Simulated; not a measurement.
Crystal: In2Au.

```
Au In
1.0
     0.00000    3.25100    3.25100
     3.25100    0.00000    3.25100
     3.25100    3.25100    0.00000
Au In
1 2
Direct
  0.00000 0.00000 0.00000
  0.75000 0.75000 0.75000
  0.25000 0.25000 0.25000
```

```yaml
Program: an electronic-structure code
Task: relaxation of cell and atoms
Functional: BLYP
Dispersion: D3(BJ)
Potentials_or_basis: built-in PAW
Cutoff: "420 eV (not typed: the program's choice for these potentials)"
k_mesh: 7 × 7 × 7
Occupations: fermi-dirac, width 0.05 eV
Spin: no spin polarisation
```

At the start: volume 22.91 Å³/atom.

Question: How do energy, volume and symmetry change on relaxing?

Answer: It ends after 5 steps and the volume is 24.50 Å³/atom (+6.9 %); space group Fm-3m (No. 225, to 0.05 Å).

The path:
```tsv
step	energy change (eV)	largest force (eV/Å)	volume (Å³)
1	0.0000	0.0000	68.72
2	-0.0403	0.0000	76.82
3	-0.0652	0.0000	73.97
4	-0.0658	0.0000	73.49
5	-0.0669	0.0000	73.49
```

Final structure:
```
Au In
1.0
     0.00000    3.32450    3.32450
     3.32450    0.00000    3.32450
     3.32450    3.32450    0.00000
Au In
1 2
Direct
  0.00000 0.00000 0.00000
  0.75000 0.75000 0.75000
  0.25000 0.25000 0.25000
```

Caveat: the plane-wave basis is chosen anew once the cell has moved, so the energies of steps on either side of that aren't comparable; pairwise dispersion overbinds metals, which lowers pressure and volume; the PAW data sets come from PBE, with cores solved anew for the run's functional, which leaves a small shift of forces and pressure.

Timing: the BLYP+D3(BJ) cell relaxation behind this (3 atoms in its input) took 9.9 s of wall time on 2 threads of Intel Xeon Platinum 8259CL (Skylake/Cascade Lake), with a peak memory of 0.44 GiB. The command was `dft run input.yaml --threads 2 --pin off --max-ram 5632MiB --backend cpu --events-out ev --progress --plain --runs-dir out`. The host was shared, and the program was a development build.
